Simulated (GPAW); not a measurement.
**BAs: relaxation of cell and atoms with PBEsol+D3(BJ)+ATM**

Crystal: BAs.

```
As B
1.0
     0.00000    2.38850    2.38850
     2.38850    0.00000    2.38850
     2.38850    2.38850    0.00000
As B
1 1
Cartesian
  3.5827 3.5827 3.5827
  0.0000 0.0000 0.0000
```

| Quantity | Value |
| --- | --- |
| Program | GPAW 26.7.0 |
| Task | relaxation of cell and atoms |
| Functional | PBEsol |
| Dispersion | D3(BJ)+ATM |
| Potentials or basis | PAW data sets generated in the run's folder for this functional |
| Cutoff | 800 eV |
| Basis | pw |
| k mesh | 10 × 10 × 10 |
| Occupations | fermi-dirac, width 0.05 eV |
| Spin | no spin polarisation |
| Maxiter | 150 |
| Optimizer | BFGS |
| Fmax | 0.02 eV/Å |
| Max steps | 60 |
| Convergence | density=1e-05 forces=0.0001 |

```
Relaxed volume                         : 13.33 Å³/atom
Relaxed cell                           : a = 3.353 Å, b = 3.353 Å, c = 3.353 Å, α = 60.00°, β = 60.00°, γ = 60.00°
Space group after relaxing (to 0.05 Å) : F-43m (No. 216)
Energy gained by relaxing              : 2.6 meV/atom
Ionic steps                            : 3
Pressure after relaxing                : 0.1 GPa
Band gap on the k mesh                 : 1.06 eV, indirect (least direct gap 3.29 eV)
Dispersion energy per atom             : -0.258 eV
```

Step by step:
| step | energy change (eV) | largest force (eV/Å) | pressure (GPa) | volume (Å³) |
| --- | --- | --- | --- | --- |
| 1 | 0.0000 | 0.0000 | -3.03 | 27.25 |
| 2 | -0.0024 | 0.0000 | -2.28 | 27.10 |
| 3 | -0.0052 | 0.0000 | 0.06 | 26.66 |

Final structure:
```cif
data_structure
_symmetry_space_group_name_H-M 'P 1'
_symmetry_Int_Tables_number 1
_cell_length_a 3.3533
_cell_length_b 3.3533
_cell_length_c 3.3533
_cell_angle_alpha 60.000
_cell_angle_beta 60.000
_cell_angle_gamma 60.000
_cell_volume 26.66
loop_
_atom_site_label
_atom_site_type_symbol
_atom_site_fract_x
_atom_site_fract_y
_atom_site_fract_z
_atom_site_occupancy
As1 As 0.75000 0.75000 0.75000 1
B1 B 0.00000 0.00000 0.00000 1
```

Levels at points of the mesh, in eV from the valence-band top:
```tsv
k point	band 1	band 2	band 3	band 4	band 5	band 6	band 7
(0.00, 0.00, 0.00)	-15.63	0.00	0.00	0.00	3.29	3.29	3.29
(0.50, 0.50, 0.00)	-11.32	-8.65	-4.19	-4.19	1.30	1.32	11.60
(0.50, 0.50, 0.50)	-12.67	-8.99	-1.86	-1.86	2.80	4.77	4.77
```

It took 48 s on 1 thread of Arm Neoverse V1, on a shared host, peak memory 0.21 GiB.

Caveat: the real-space grid changes only in steps as the cell moves. A hybrid or GW would open this gap; PBEsol tends to underestimate it.
